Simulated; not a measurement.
A 3-atom cell of Be2C (Fm-3m) from a materials database, relaxed with r2SCAN. The symmetry is Fm-3m (No. 225, cubic); a = 4.321 Å in the conventional setting, 6.72 Å³ an atom. Be is surrounded by 4 C at 1.87 Å; C is surrounded by 8 Be at 1.87 Å.

The axes x, y and z are those of this cell:
```xyz
3
Lattice="0.0000 2.1605 2.1605 2.1605 0.0000 2.1605 2.1605 2.1605 0.0000" Properties=species:S:1:pos:R:3 pbc="T T T"
Be    3.2407    3.2407    3.2407
Be    1.0802    1.0802    1.0802
C     0.0000    0.0000    0.0000
```

Unstrained: The PBE gap is indirect, 1.173 eV (Γ to X), below the direct gap of 4.147 eV at Γ. With r2SCAN the valence top lies at Γ and the conduction bottom at X, 1.531 eV higher; the smallest vertical gap, at Γ, is 4.648 eV. The HSE06 gap is indirect, 1.912 eV (Γ to X), below the direct gap of 5.144 eV at Γ. Meshes: PBE 10×10×10, r2SCAN 10×10×10, HSE06 8×8×8. Strains are changes of length per length, and xy shears are angles. After each strain the atoms were relaxed again with r2SCAN within the symmetry that the strain leaves, so tilts or polar shifts that break it weren't tested; points keep the names that they have in the unstrained zone. The values are computed, spin-unpolarised, and not measurements.

Q: Estimate what uniaxial -3.33 % along y, other directions held does to the gap.

A: PBE: the gap goes from 1.173 to 0.688 eV (-0.485 eV); with r2SCAN the top three valence levels at Γ, degenerate before, become 1+2 from the top over 280 meV. r2SCAN: the gap goes from 1.531 to 1.032 eV (-0.499 eV). HSE06: the gap goes from 1.912 to 1.421 eV (-0.491 eV). The r2SCAN energy rises by 14.7 meV an atom.

Q: Apply xy shear, engineering strain (angle) +1.81 %. How far does the gap move, against the unstrained cell?

A: PBE: the gap goes from 1.173 to 1.133 eV (-0.040 eV); with r2SCAN the top three valence levels at Γ, degenerate before, become 1+1+1 from the top over 57 meV. r2SCAN: the gap goes from 1.531 to 1.490 eV (-0.041 eV). HSE06: the gap goes from 1.912 to 1.880 eV (-0.032 eV). The r2SCAN energy rises by 1.5 meV an atom.

The meshes of the hybrids are coarse, so their gaps aren't converged to the digits shown.

The splittings at Γ are without spin-orbit coupling, which regroups them where it is of like size or larger.

Run times: 12 timed runs behind this (inputs of 3 atoms) took 0.69 to 34 s of wall time each (median 2.2 s), on 2 to 4 threads of Arm Neoverse N1 or Arm Neoverse V1. For example: PBE band structure, 0.69 s on 2 threads; PBE single point (2 runs), 0.92 to 1.4 s each on 4 threads; PBE relaxation, 1.4 s on 2 threads; r2SCAN single point (3 runs), 1.2 to 2.6 s each on 2 to 4 threads; r2SCAN relaxation, 2.8 s on 2 threads; HSE06 single point (3 runs), 24 to 34 s each on 2 to 4 threads. This isn't a like-for-like benchmark. The hosts were shared, so the times are rough. The program was a development build.
